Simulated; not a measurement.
# RhPb$_{2}$: relaxation

Input:

```yaml
crystal:
  lattice:
    - [-3.341402, 3.341402, 2.940494]
    - [3.341402, -3.341402, 2.940494]
    - [3.341402, 3.341402, -2.940494]
  atoms:
    - { symbol: Rh, position: [0.25, 0.25, 0.0] }
    - { symbol: Rh, position: [0.75, 0.75, 0.0] }
    - { symbol: Pb, position: [0.658, 0.158, 0.816] }
    - { symbol: Pb, position: [0.158, 0.342, 0.5] }
    - { symbol: Pb, position: [0.342, 0.842, 0.184] }
    - { symbol: Pb, position: [0.842, 0.658, 0.5] }
  symmetry: { tolerance: 0.0003 }
kpoints:
  mp_grid: { grid: [7, 7, 7], shift: [0, 0, 0] }
magnetization:
  spin_polarized: false
scf:
  occupations: { method: gaussian, width: 0.0784 }
  lower_state_search: "off"
hamiltonian:
  pseudopotentials: { kind: paw }
  xc: r2scan
basis:
  ecutwfc: 500
  fft_grid_basis: typed
relax:
  max_steps: 60
  cell: { p_target: 5.0 }
  f_tol: 0.03
output:
  forces: true
  stress: true
  eigenvalues: true
  bader: true
  populations: true
  elf: true
  write_potential: true
  volumetric_format: npy
  dos:
    e_range: [-12, 8]
    de: 0.05
    projected: { site_lists: { Pb: [Pb], Rh: [Rh] } }
checkpoint:
  read: saved_state
```

Run with:

```bash
dft run input.yaml --threads 2 --pin off --max-ram 3584MiB --backend cpu --events-out ev --progress --plain --runs-dir out
```

Origin of the cell: a database entry, scaled a little.

The saved state is a converged single point of the same cell.

Steps («new basis» is an SCF on plane waves selected anew at the same cell):

| step | ΔH (meV/atom) | max force component (eV/Å) | P (GPa) | volume (Å³) | SCF iterations | step was |
| --- | --- | --- | --- | --- | --- | --- |
| 1 | 0.0 | 0.499 | 0.73 | 131.32 | 7 | accepted |
| 2 | 53.9 | 0.792 | 14.87 | 120.14 | 9 | rejected |
| 3 | -24.0 | 0.075 | 3.97 | 128.05 | 12 | accepted |
| 4 | -25.4 | 0.010 | 5.26 | 126.47 | 6 | accepted |
| 5 | -25.4 | 0.001 | 5.00 | 126.74 | 6 | accepted |
| 6 | -25.4 | 0.001 | 5.00 | 126.74 | 6 | new basis |

Step 1, with forces in eV/Å:

```xyz
6
Lattice="-3.341 3.341 2.940 3.341 -3.341 2.940 3.341 3.341 -2.940" Properties=species:S:1:pos:R:3:forces:R:3 pbc="T T T" step=1
Rh    0.000    0.000    1.470    0.000    0.000    0.000
Rh    0.000    0.000    4.411    0.000    0.000    0.000
Pb    1.056    4.397    0.000    0.499    0.499    0.000
Pb    2.286    1.056    0.000   -0.499    0.499    0.000
Pb    2.286   -1.056    2.940   -0.499   -0.499    0.000
Pb    1.056    2.286    2.940    0.499   -0.499    0.000
```

Step 3, with forces in eV/Å:

```xyz
6
Lattice="-3.313 3.313 2.917 3.313 -3.313 2.917 3.313 3.313 -2.917" Properties=species:S:1:pos:R:3:forces:R:3 pbc="T T T" step=3
Rh    0.000    0.000    1.458    0.000    0.000    0.000
Rh    0.000    0.000    4.375    0.000    0.000    0.000
Pb    1.101    4.414    0.000   -0.075   -0.075    0.000
Pb    2.212    1.101    0.000    0.075   -0.075    0.000
Pb    2.212   -1.101    2.917    0.075    0.075    0.000
Pb    1.101    2.212    2.917   -0.075    0.075    0.000
```

Step 4, with forces in eV/Å:

```xyz
6
Lattice="-3.309 3.309 2.888 3.309 -3.309 2.888 3.309 3.309 -2.888" Properties=species:S:1:pos:R:3:forces:R:3 pbc="T T T" step=4
Rh    0.000    0.000    1.444    0.000    0.000    0.000
Rh    0.000    0.000    4.332    0.000    0.000    0.000
Pb    1.089    4.398    0.000   -0.010   -0.010    0.000
Pb    2.220    1.089    0.000    0.010   -0.010    0.000
Pb    2.220   -1.089    2.888    0.010    0.010    0.000
Pb    1.089    2.220    2.888   -0.010    0.010    0.000
```

Step 6, with forces in eV/Å:

```xyz
6
Lattice="-3.310 3.310 2.892 3.310 -3.310 2.892 3.310 3.310 -2.892" Properties=species:S:1:pos:R:3:forces:R:3 pbc="T T T" step=6
Rh    0.000    0.000    1.446    0.000    0.000    0.000
Rh    0.000    0.000    4.338    0.000    0.000    0.000
Pb    1.089    4.398    0.000   -0.001   -0.001    0.000
Pb    2.221    1.089    0.000    0.001   -0.001    0.000
Pb    2.221   -1.089    2.892    0.001    0.001    0.000
Pb    1.089    2.221    2.892   -0.001    0.001    0.000
```

| Item | Value |
| --- | --- |
| Enthalpy lowered by | 25.4 meV/atom |
| Volume change | -3.49 % |
| Final pressure | 5.00 GPa |
| Relaxation steps listed | 6 |
| Gap on the mesh | none (metal) |

Caveats: no moments, though an odd count or open d shells may carry them; no spin-orbit coupling, though heavy elements are present; the relaxation held the start's symmetry, so the end may be a saddle point.

The run took 2.6 min on 2 threads of Arm Neoverse V1, with other jobs on the host, peak memory 1 GiB, from a saved density.
